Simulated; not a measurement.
**Be2B: further runs on the relaxed cell**

The task here is to estimate one member of a computed series from the others.

Computed with an electronic-structure code (DFT PBE, scalar-relativistic, plane waves, PAW, unless a step's input says otherwise).

2 further runs of the same task are left out: 2 set aside as unsound or not needed.

### The structure to begin with

The structure is cubic, space group Fm-3m (No. 225). Conventional cell: a = 4.569 Å, b = 4.569 Å, c = 4.569 Å, α = 90.00°, β = 90.00°, γ = 90.00°. Around Be (site symmetry -43m) lie 4 B at 1.98 Å. Around B (site symmetry m-3m) lie 8 Be at 1.98 Å.

Structure file:

```cif
data_structure
_symmetry_space_group_name_H-M 'Fm-3m'
_symmetry_Int_Tables_number 225
_cell_length_a 4.5690
_cell_length_b 4.5690
_cell_length_c 4.5690
_cell_angle_alpha 90.000
_cell_angle_beta 90.000
_cell_angle_gamma 90.000
_cell_volume 95.38
loop_
_atom_site_label
_atom_site_type_symbol
_atom_site_symmetry_multiplicity
_atom_site_Wyckoff_symbol
_atom_site_fract_x
_atom_site_fract_y
_atom_site_fract_z
_atom_site_occupancy
Be1 Be 8 c 0.25000 0.75000 0.75000 1
B1 B 4 a 0.00000 0.00000 0.00000 1
```

This cell was relaxed beforehand with the same method: volume 7.95 Å³/atom, gap on the mesh none (metal).

Set-up of the first run:

input.yaml

```yaml
crystal:
  lattice:
    - [0.0, 2.2845119773, 2.2845119773]
    - [2.2845119773, 0.0, 2.2845119773]
    - [2.2845119773, 2.2845119773, 0.0]
  atoms:
    - { symbol: Be, position: [0.25, 0.25, 0.25] }
    - { symbol: Be, position: [0.75, 0.75, 0.75] }
    - { symbol: B, position: [0.0, 0.0, 0.0] }
basis:
  ecutwfc: 420
kpoints:
  mp_grid: { grid: [16, 16, 16] }
  band_path:
    path:
      - [[0.0, 0.0, 0.0], [0.5, 0.0, 0.5], [0.625, 0.25, 0.625]]
      - [[0.375, 0.375, 0.75], [0.0, 0.0, 0.0], [0.5, 0.5, 0.5], [0.5, 0.25, 0.75], [0.5, 0.0, 0.5]]
    npoints: 14
hamiltonian:
  xc: pbe
scf:
  occupations: { method: gaussian, width: 0.1 }
  n_extra_bands: 7
output:
  forces: true
  stress: true
  eigenvalues: true
  populations: true
  dos: { projected: true, de: 0.02, nscf_kmesh: { grid: [24, 24, 24] } }
  bader: true
```

The run is started by

```console
$ dft run input.yaml --threads 1 --pin off --max-ram 2560MiB --backend cpu --events-out ev --progress --plain --runs-dir out
```

Among the steps run: Electronic structure at the relaxed geometry; The cell as listed, for comparison; Volume × 0.97; Point at V/V0 = 1.03; Point at V/V0 = 0.94; The cell scaled to 1.06 of its volume; Volume × 0.91; Point at V/V0 = 1.10; Point at V/V0 = 0.88.

One table of the session follows, with a row left open; its other results are not shown here.

It belongs to the step «Energy against volume». 

| volume (Å³/atom) | energy above the lowest point (meV/atom) | pressure (GPa) |
| --- | --- | --- |
| 6.995 | 62.7 | 23.15 |
| 7.233 | 33.6 | 16.14 |
| 7.472 | 14.3 | 10.02 |
| 7.710 | 3.4 | 4.68 |
| 7.949 | 0.0 | 0.00 |
| 8.187 | ? | ? |
| 8.425 | 12.0 | -7.70 |
| 8.743 | 31.5 | -11.83 |

Estimate the missing values for volume (Å³/atom) = 8.187.

Worked estimate for «energy above the lowest point (meV/atom)». A straight line through the neighbours (7.949, 0.0) and (8.425, 12.0) gives 0.0 + (12.0 − 0.0) × (8.187 − 7.949) / (8.425 − 7.949) = 6.0; a parabola fitted to 4 rows on both sides gives 3.2.

The run gave: energy above the lowest point (meV/atom): 3.1; pressure (GPa): -4.10. In «energy above the lowest point (meV/atom)» the line misses by +2.9 and the parabola by +0.1.

To keep in mind: The projections leave out shells that the potentials don't hold, such as empty d states.

Wall times with 3 atoms in the input, where recorded: PBE single point (9 runs), 1.6 to 23 s each on one thread (processor not recorded); PBE cell relaxation, 9.6 s on one thread of Intel Xeon Platinum 8488C (Sapphire Rapids). The times give a sense of scale, and aren't a controlled comparison. Some hosts were shared with other jobs. The program was a development build.
